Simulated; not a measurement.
Li3OCl (Pm-3m) from a database structure, relaxed with r2SCAN. The symmetry is Pm-3m (No. 221, cubic); a = 3.849 Å in the conventional setting, 11.40 Å³ an atom. Around Li lie 2 O at 1.92 Å and 4 Cl at 2.72 Å; around Cl lie 12 Li at 2.72 Å; around O lie 6 Li at 1.92 Å.

The axes x, y and z are those of this cell:
```yaml
crystal:
  lattice:
    - [3.84896, 0.00000, 0.00000]
    - [0.00000, 3.84896, 0.00000]
    - [0.00000, 0.00000, 3.84896]
  atoms:
    - { symbol: Li, position: [0.00000, 0.50000, 0.50000] }
    - { symbol: Li, position: [0.50000, 0.00000, 0.50000] }
    - { symbol: Li, position: [0.50000, 0.50000, 0.00000] }
    - { symbol: Cl, position: [0.00000, 0.00000, 0.00000] }
    - { symbol: O, position: [0.50000, 0.50000, 0.50000] }
```

Unstrained: PBE gives a direct gap of 4.888 eV at M. r2SCAN gives a direct gap of 5.607 eV at M. HSE06 gives a direct gap of 6.431 eV at M. Meshes: PBE 6×6×6, r2SCAN 6×6×6, HSE06 4×4×4. Strains are changes of length per length, and xy shears are angles. After each strain the atoms were relaxed again with r2SCAN within the symmetry that the strain leaves, so tilts or polar shifts that break it weren't tested; points keep the names that they have in the unstrained zone. The values are computed, spin-unpolarised, and not measurements.

Q: Apply xy shear, engineering strain (angle) +2.13 %. How far does the gap move, against the unstrained cell?

A: PBE: the gap goes from 4.888 to 4.849 eV (-0.039 eV); the edges move from M to M → M [(0, 1/2, 1/2)]; the M points, equivalent before, split by 33 meV, and the valence top lies at those like (1/2, 1/2, 0); least and direct gap lie within 0.04 eV, so its kind isn't settled. r2SCAN: the gap goes from 5.607 to 5.567 eV (-0.040 eV); the edges move from M to M → M [(0, 1/2, 1/2)]; the M points, equivalent before, split by 33 meV, and the valence top lies at those like (1/2, 1/2, 0); least and direct gap lie within 0.04 eV, so its kind isn't settled. HSE06: the gap goes from 6.431 to 6.393 eV (-0.038 eV); the edges move from M to M → M [(0, 1/2, 1/2)]; the M points, equivalent before, split by 31 meV, and the valence top lies at those like (1/2, 1/2, 0); least and direct gap lie within 0.04 eV, so its kind isn't settled. The r2SCAN energy rises by 0.8 meV an atom.

Q: Apply uniaxial +2.59 % along y, other directions held. How far does the gap move, against the unstrained cell?

A: PBE: the gap goes from 4.888 to 4.743 eV (-0.145 eV); it turns from direct (M) to indirect (M → M [(1/2, 0, 1/2)]); the M points, equivalent before, split by 24 meV, and the valence top lies at those like (1/2, 1/2, 0); the M points, equivalent before, split by 170 meV, and the conduction bottom lies at those like (1/2, 0, 1/2); least and direct gap lie within 0.04 eV, so its kind isn't settled. r2SCAN: the gap goes from 5.607 to 5.444 eV (-0.163 eV); it turns from direct (M) to indirect (M → M [(1/2, 0, 1/2)]); the M points, equivalent before, split by 24 meV, and the valence top lies at those like (1/2, 1/2, 0); the M points, equivalent before, split by 191 meV, and the conduction bottom lies at those like (1/2, 0, 1/2); least and direct gap lie within 0.04 eV, so its kind isn't settled. HSE06: the gap goes from 6.431 to 6.272 eV (-0.159 eV); it turns from direct (M) to indirect (M → M [(1/2, 0, 1/2)]); the M points, equivalent before, split by 31 meV, and the valence top lies at those like (1/2, 1/2, 0); the M points, equivalent before, split by 179 meV, and the conduction bottom lies at those like (1/2, 0, 1/2); least and direct gap lie within 0.04 eV, so its kind isn't settled. The r2SCAN energy rises by 2.2 meV an atom.

Q: Estimate what uniaxial +2.62 % along x, other directions held does to the gap.

A: PBE: the gap goes from 4.888 to 4.741 eV (-0.147 eV); it turns from direct (M) to indirect (M → M [(0, 1/2, 1/2)]); the M points, equivalent before, split by 24 meV, and the valence top lies at those like (1/2, 1/2, 0); the M points, equivalent before, split by 172 meV, and the conduction bottom lies at those like (0, 1/2, 1/2); least and direct gap lie within 0.04 eV, so its kind isn't settled. r2SCAN: the gap goes from 5.607 to 5.442 eV (-0.165 eV); it turns from direct (M) to indirect (M → M [(0, 1/2, 1/2)]); the M points, equivalent before, split by 25 meV, and the valence top lies at those like (1/2, 1/2, 0); the M points, equivalent before, split by 193 meV, and the conduction bottom lies at those like (0, 1/2, 1/2); least and direct gap lie within 0.04 eV, so its kind isn't settled. HSE06: the gap goes from 6.431 to 6.271 eV (-0.160 eV); it turns from direct (M) to indirect (M → M [(0, 1/2, 1/2)]); the M points, equivalent before, split by 31 meV, and the valence top lies at those like (1/2, 1/2, 0); the M points, equivalent before, split by 181 meV, and the conduction bottom lies at those like (0, 1/2, 1/2); least and direct gap lie within 0.04 eV, so its kind isn't settled. The r2SCAN energy rises by 2.3 meV an atom.

The meshes of the hybrids are coarse, so their gaps aren't converged to the digits shown.

Wall times with 5 atoms in the input: PBE single point (4 runs), 0.69 to 1.2 s each; r2SCAN single point (4 runs), 1.5 to 2.9 s each; HSE06 single point (4 runs), 14 to 19 s each. They ran on 4 threads of Arm Neoverse V1. Launch command: `dft run input.yaml --threads 4 --pin off --max-ram 4608MiB --backend cpu --events-out ev --progress --plain --runs-dir out`. This isn't a like-for-like benchmark. The hosts were shared, so the times are rough. The program was a development build.
